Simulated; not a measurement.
Crystal: InGaP2.

```xyz
4
Lattice="2.0274 1.1705 6.6343 -2.0274 1.1705 6.6343 0.0000 -2.3410 6.6343" Properties=species:S:1:pos:R:3 pbc="T T T"
In    0.0000    0.0000    9.9466
Ga    0.0000    0.0000   19.8987
P     0.0000    0.0000    7.3650
P     0.0000    0.0000   17.5231
```

The cell comes from a database or a generator and needn't be the stable form of this composition.

Base run:

| Quantity | Value |
| --- | --- |
| Program | unnamed code |
| Functional | PBEsol |
| Potentials or basis | built-in PAW |
| Cutoff | 420 eV (not typed: the program's choice for these potentials) |
| k mesh | 8 × 8 × 8 |
| Occupations | fermi-dirac, width 0.05 eV |
| Spin | no spin polarisation |

Its results: band gap on the k mesh 0.48 eV, direct; pressure -2.6 GPa; largest force 0.056 eV/Å.

Task: The run is repeated on the same cell with these changes: functional from PBEsol to r2SCAN; cutoff from 420 eV (not typed: the program's choice for these potentials) to 500 eV (not typed: the program's choice for these potentials). What comes out?

Result: Band gap on the k mesh 0.95 eV, direct; pressure -1.9 GPa; largest force 0.048 eV/Å.

r2SCAN gives the wider gap, since meta-GGAs in the generalised Kohn-Sham scheme recover part of the derivative discontinuity.

Caveats: spin-orbit coupling is left out, which moves the levels of the heavy elements; the PAW data sets come from PBE, with cores solved anew for the run's functional, which leaves a small shift of forces and pressure.

Wall times with 4 atoms in the input: PBEsol band structure, 20 s; r2SCAN band structure, 37 s. They ran on one thread of Intel Xeon at 2.3 GHz. Launch command: `dft run input.yaml --threads 1 --pin off --max-ram 3584MiB --backend cpu --events-out ev --progress --plain --runs-dir out`. Each time covers all that its run computed. The hosts were shared with other jobs. The program was a development build.
